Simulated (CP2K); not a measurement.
Crystal: Ba2N.

```
Ba N
1.0
     7.82857    0.00000    0.00000
     6.79181    3.89332    0.00000
     6.79181    1.80862    3.44773
Ba N
2 1
Direct
  0.73353 0.73353 0.73353
  0.26647 0.26647 0.26647
  0.00000 0.00000 0.00000
```

Base run:

- Program: CP2K 2026.2
- Functional: PBE
- Potentials or basis: POTENTIAL_UZH Ba GTH-PBE-q10, N GTH-PBE-q5; TZVP-MOLOPT-PBE-GTH basis
- Density cutoff: 6123 eV
- k mesh: 8 × 8 × 8
- Occupations: gaussian, width 0.05 eV
- Spin: no spin polarisation

Its results: band gap on the k mesh none (metal or under the smearing width); pressure 0.6 GPa; largest force 0.020 eV/Å.

Problem. The run is repeated on the same cell with these changes: functional from PBE to PBEsol. What comes out?

Solution. Band gap on the k mesh none (metal or under the smearing width); pressure -1.0 GPa; largest force 0.174 eV/Å.

PBEsol binds more tightly than PBE, so the same cell stands under less pressure.

Caveats: the basis of atomic orbitals isn't converged, which shifts pressures, moduli and gaps; the potentials were made for another functional, which shifts forces and pressure (some runs).

Wall-clock times with 3 atoms in the input: PBEsol single point, 9.4 min; PBE single point, 9.8 min. They ran on one thread of Intel Xeon Platinum 8259CL (Skylake/Cascade Lake). The times give a sense of scale, and aren't a controlled comparison. The hosts were shared with other jobs, which can slow a run.
